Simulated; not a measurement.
Below is a relaxed structure of Ca3GeN. It was relaxed at this level from a cell as deposited in COD.

Theory: DFT PBE, scalar-relativistic, plane waves, PAW. Cutoff 420 eV, Γ-centred mesh, Gaussian smearing, no spin polarisation.

```cif
data_structure
_symmetry_space_group_name_H-M 'P 1'
_symmetry_Int_Tables_number 1
_cell_length_a 4.8174
_cell_length_b 4.8174
_cell_length_c 4.8174
_cell_angle_alpha 90.000
_cell_angle_beta 90.000
_cell_angle_gamma 90.000
_cell_volume 111.80
loop_
_atom_site_label
_atom_site_type_symbol
_atom_site_fract_x
_atom_site_fract_y
_atom_site_fract_z
_atom_site_occupancy
Ca1 Ca 0.00000 0.50000 0.50000 1
Ca2 Ca 0.50000 0.00000 0.50000 1
Ca3 Ca 0.50000 0.50000 0.00000 1
Ge1 Ge 0.00000 0.00000 0.00000 1
N1 N 0.50000 0.50000 0.50000 1
```

Formation energies are uncorrected and refer to the elements' standard structures at the same level (N₂ as a molecule).

(1) Find its symmetry and describe it.

(2) How far does it lie from the elements in energy?

(3) Is it a metal?

## Answers

(1) Pm-3m (No. 221), the antiperovskite type. Conventional cell: a = 4.817 Å. Around Ca lie 2 N at 2.41 Å, 4 Ge at 3.41 Å and 8 Ca at 3.41 Å; Ge has 12 Ca at 3.41 Å; N is surrounded by 6 Ca at 2.41 Å.

(2) −0.73 eV/atom. It lies below the elements, which doesn't yet make it stable against other compounds or structures.

(3) Yes, bands cross the Fermi level on the 8×8×8 mesh.

The last run used an 8×8×8 mesh for its 5-atom cell and Gaussian smearing of 0.10 eV. The cell is a metal run without spin; a magnetic state may lie lower. A later test with randomly moved atoms came back to the same energy, though modes that don't fit the test's cell weren't probed.

Wall-clock times with 5 atoms in the input, where recorded: PBE single point, 1 s; PBE cell relaxation, 11 s. They ran on one thread of AMD EPYC 9R45 (Zen 5). Launch command: `dft run input.yaml --threads 1 --pin off --max-ram 2560MiB --backend cpu --events-out ev --progress --plain --runs-dir out`. Each time covers all that its run computed. The hosts were shared, and the program was a development build.
